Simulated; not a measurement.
**AgPt3: do energies and stresses tell the same story?**

All numbers below come from DFT r2SCAN, scalar-relativistic, plane waves, PAW.

Cutoff 500 eV; k points 10×10×10 on the computed 4-atom cell (Γ-centred); Gaussian smearing, width 0.10 eV; no spin polarisation.

Relaxed cell: Pm-3m, a = 3.969 Å, b = 3.969 Å, c = 3.969 Å, α = 90.00°, β = 90.00°, γ = 90.00°, 4 atoms in the primitive cell. Whether it is the stable form of this composition wasn't checked.

Energies at zero smearing and pressures from the stress tensor, at volumes with shape and atoms relaxed:
```json
{"V (Å³/atom)": "13.752", "E − E(first) (meV/atom)": "0.00", "P (GPa)": "40.10"}
{"V (Å³/atom)": "14.221", "E − E(first) (meV/atom)": "-97.49", "P (GPa)": "27.00"}
{"V (Å³/atom)": "14.690", "E − E(first) (meV/atom)": "-160.14", "P (GPa)": "16.20"}
{"V (Å³/atom)": "15.159", "E − E(first) (meV/atom)": "-194.04", "P (GPa)": "7.31"}
{"V (Å³/atom)": "15.628", "E − E(first) (meV/atom)": "-204.30", "P (GPa)": "0.00"}
{"V (Å³/atom)": "16.096", "E − E(first) (meV/atom)": "-195.08", "P (GPa)": "-6.03"}
{"V (Å³/atom)": "16.565", "E − E(first) (meV/atom)": "-169.78", "P (GPa)": "-10.98"}
{"V (Å³/atom)": "17.190", "E − E(first) (meV/atom)": "-116.07", "P (GPa)": "-16.19"}
```

Q: Check P = −dE/dV between neighbouring volumes, and get the bulk modulus from the pressures alone.

A: With 1 eV/Å³ = 160.2 GPa:
```
middle V (Å³/atom)  −ΔE/ΔV (GPa) mean P (GPa)
            13.987        33.317        33.550
            14.455        21.409        21.597
            14.924        11.587        11.751
            15.393         3.506         3.652
            15.862        -3.153        -3.017
            16.331        -8.645        -8.508
            16.878       -13.766       -13.589
```

The two differ by 0.23 GPa at most. The mean of two end pressures misses the average over a step by about ΔV² P″/12, up to 0.21 GPa here; with that taken off 0.06 GPa remains. The stress is the derivative of the free energy, not of the energy at zero smearing, and with free energies 0.00 GPa remains. Around V = 15.628 Å³/atom, the two neighbours give B = −V ΔP/ΔV = 15.628 × 13.34 / 0.938 = 222.3 GPa, against B0 = 221.5 GPa from the Birch–Murnaghan fit of the energies.

Spin–orbit coupling is left out, which can shift energies with elements as heavy as these.

Wall-clock times with 4 atoms in the input, where recorded: r2SCAN single point (8 runs), 18 to 75 s each; r2SCAN cell relaxation, 82 s. They ran on one thread of Arm Neoverse V1. Launch command: `dft run input.yaml --threads 1 --pin off --max-ram 2560MiB --backend cpu --events-out ev --progress --plain --runs-dir out`. This isn't a like-for-like benchmark. The hosts were shared with other jobs. The program was a development build.
